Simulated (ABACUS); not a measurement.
**Cd2TeSe under changes of volume**

One of the cells (32.025 Å³/atom); the others are scaled copies at fixed shape and fractional positions:

```xyz
4
Lattice="4.4999 0.0000 0.0000 0.0000 4.4999 0.0000 0.0000 0.0000 6.3264" Properties=species:S:1:pos:R:3 pbc="T T T"
Te    0.0000    0.0000    3.1632
Cd    0.0000    2.2499    1.4697
Cd    2.2499    0.0000    4.8567
Se    2.2499    2.2499    0.0000
```

The cell comes from a database or a generator and needn't be the stable form of this composition.

```yaml
Program: ABACUS 3.10.1
Functional: PBEsol
Potentials_or_basis: PseudoDojo NC SR 0.4.1 PBEsol standard
Cutoff: 1401 eV
Density_cutoff: 5606 eV
Basis: plane waves
k_mesh: 6 × 6 × 4
Occupations: fermi-dirac, width 0.05 eV
Spin: no spin polarisation
```

| volume (Å³/atom) | energy over the lowest point (meV/atom) | pressure (GPa) | gap on the mesh (eV) | largest force (eV/Å) |
| --- | --- | --- | --- | --- |
| 30.104 | 4.48 | 1.6 | 0.47 | 0.021 |
| 30.744 | 0.20 | 0.5 | 0.42 | 0.009 |
| 31.385 | 0.00 | -0.4 | 0.38 | 0.002 |
| 32.025 | 3.42 | -1.3 | 0.34 | 0.012 |
| 32.666 | ? | ? | ? | ? |
| 33.306 | 19.53 | -2.7 | 0.26 | 0.027 |
| 33.947 | 31.54 | -3.3 | 0.22 | 0.034 |

Problem. What does the run at 32.666 Å³/atom give?

Solution. Energy over the lowest point 10.05 meV/atom; pressure -2.1 GPa; gap on the mesh 0.30 eV; largest force 0.021 eV/Å.

Worked out: A Birch-Murnaghan fit of order 3 (a polynomial in V^(-2/3)) to the other rows has its minimum at 31.09 Å³/atom with B0 = V·E''(V) = 46 GPa and B' = 4.8 at fixed shape and positions, which overstates the stiffness. It gives 10.06 meV/atom at 32.666 Å³/atom, against the run's 10.05, and -dE/dV = -2.0 GPa, against -2.1. A straight line through the other rows of the gap, of slope -2.05 eV per unit of ln V (its deformation potential), gives 0.30 eV, against the run's 0.30.

Energies are extrapolated to zero smearing.

Caveats: spin-orbit coupling is left out, which moves the levels of the heavy elements.

Timing: 7 timed runs behind this (PBEsol equation of state; inputs of 4 atoms) needed 2 to 3 min of wall time each (median 2.7 min), on 4 MPI ranks of Intel Xeon Platinum 8259CL (Skylake/Cascade Lake). Launch command: `OMP_NUM_THREADS=1 mpirun -np 4 abacus > log`. The hosts were shared with other jobs, which can slow a run.
